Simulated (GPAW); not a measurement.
Set up this calculation in GPAW 26.7.0, as an ASE script.

* Task: relaxation of cell and atoms
* Functional: revPBE
* Dispersion: D4
* Potentials or basis: the program's PAW data sets (release 1.2.1) made for this functional
* Cutoff: 800 eV
* Basis: pw
* k mesh: 10 × 10 × 8
* Occupations: fermi-dirac, width 0.05 eV
* Spin: no spin polarisation
* Maxiter: 150
* Optimizer: BFGS
* Fmax: 0.05 eV/Å
* Max steps: 100
* Convergence: density=1e-05 forces=0.0001

The structure of MgB2 lies in POSCAR:

```
MgB2
1.0
    3.0850000000      0.0000000000      0.0000000000
   -1.5425000000      2.6716883707      0.0000000000
    0.0000000000      0.0000000000      3.5230000000
Mg B
1 2
Direct
    0.0000000000      0.0000000000      0.0000000000
    0.6666666667      0.3333333333      0.5000000000
    0.3333333333      0.6666666667      0.5000000000
```

One way to write it, as run:

run.py

```python
from ase.calculators.mixing import SumCalculator
from ase.filters import FrechetCellFilter
from ase.io import read, write
from ase.optimize import BFGS
from dftd4.ase import DFTD4
from gpaw import GPAW, PW

atoms = read('POSCAR')

calc = GPAW(mode=PW(800),
            xc='revPBE',
            kpts={'size': (10, 10, 8), 'gamma': True},
            occupations={'name': 'fermi-dirac', 'width': 0.05},
            nbands=17,
            convergence={'density': 1e-05, 'forces': 0.0001},
            maxiter=150,
            txt='gpaw.txt')
atoms.calc = SumCalculator([calc, DFTD4(method='revpbe')])
opt = BFGS(FrechetCellFilter(atoms), trajectory='relax.traj', logfile='-')
done = opt.run(fmax=0.05, steps=100)
calc.write('gs.gpw')
write('result.traj', atoms)
print('Converged:', done)
print('Cell:', atoms.cell.cellpar().round(4))
print('Volume:', round(atoms.get_volume(), 4))
print(atoms.get_scaled_positions().round(5))
```

Potentials or basis: the program's PAW data sets (release 1.2.1) made for this functional, pw.

Launch:

```bash
$ OMP_NUM_THREADS=1 python run.py
```

Results of the run:

- Relaxed volume: 9.23 Å³/atom
- Relaxed cell: a = 3.056 Å, b = 3.056 Å, c = 3.425 Å, α = 90.00°, β = 90.00°, γ = 120.00°
- Space group after relaxing (to 0.05 Å): P6/mmm (No. 191)
- Energy gained by relaxing: 9.9 meV/atom
- Ionic steps: 6
- Pressure after relaxing: -0.3 GPa
- Band gap on the k mesh: none (metal or under the smearing width)
- Dispersion energy per atom: -0.448 eV

Caveat: the real-space grid changes only in steps as the cell moves; pairwise dispersion overbinds metals, which lowers pressure and volume.

It took 4.3 min on 1 thread of Intel(R) Xeon(R) Processor @ 2.70GHz, with other jobs on the host, peak memory 0.37 GiB.
